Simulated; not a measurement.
Wanted: the native input for a run.

```yaml
Task: single point
Functional: PBE
Potentials_or_basis: built-in PAW
Cutoff: "420 eV (not typed: the program's choice for these potentials)"
k_mesh: 9 × 9 × 9
Occupations: fermi-dirac, width 0.05 eV
Spin: no spin polarisation
```

The system is SiRu.

```xyz
2
Lattice="2.9161 0.0000 0.0000 0.0000 2.9161 0.0000 0.0000 0.0000 2.9161" Properties=species:S:1:pos:R:3 pbc="T T T"
Ru    0.0000    0.0000    0.0000
Si    1.4581    1.4581    1.4581
```

The cell comes from a database or a generator and needn't be the stable form of this composition.

The input as run:

input.yaml

```yaml
crystal:
  lattice:
    - [2.91612407, 0.0, 0.0]
    - [0.0, 2.91612407, 0.0]
    - [0.0, 0.0, 2.91612407]
  atoms:
    - { symbol: Ru, position: [0.0, 0.0, 0.0] }
    - { symbol: Si, position: [0.5, 0.5, 0.5] }
hamiltonian:
  xc: pbe
  pseudopotentials: { kind: paw }
kpoints:
  mp_grid: { grid: [9, 9, 9] }
scf:
  occupations: { method: fermi_dirac, width: 0.05 }
output:
  forces: true
  stress: true
  eigenvalues: true
```

Potentials or basis: built-in PAW.

Launch:

```bash
$ dft run input.yaml --threads 1 --pin off --max-ram 2560MiB --backend cpu --events-out ev --progress --plain --runs-dir out
```

It gave:

| Quantity | Value |
| --- | --- |
| Pressure | 5.7 GPa |
| Band gap on the k mesh | none (metal or under the smearing width) |

Run time: 1.4 s on 1 thread of Arm Neoverse N1, with other jobs on the host, peak memory 0.27 GiB.
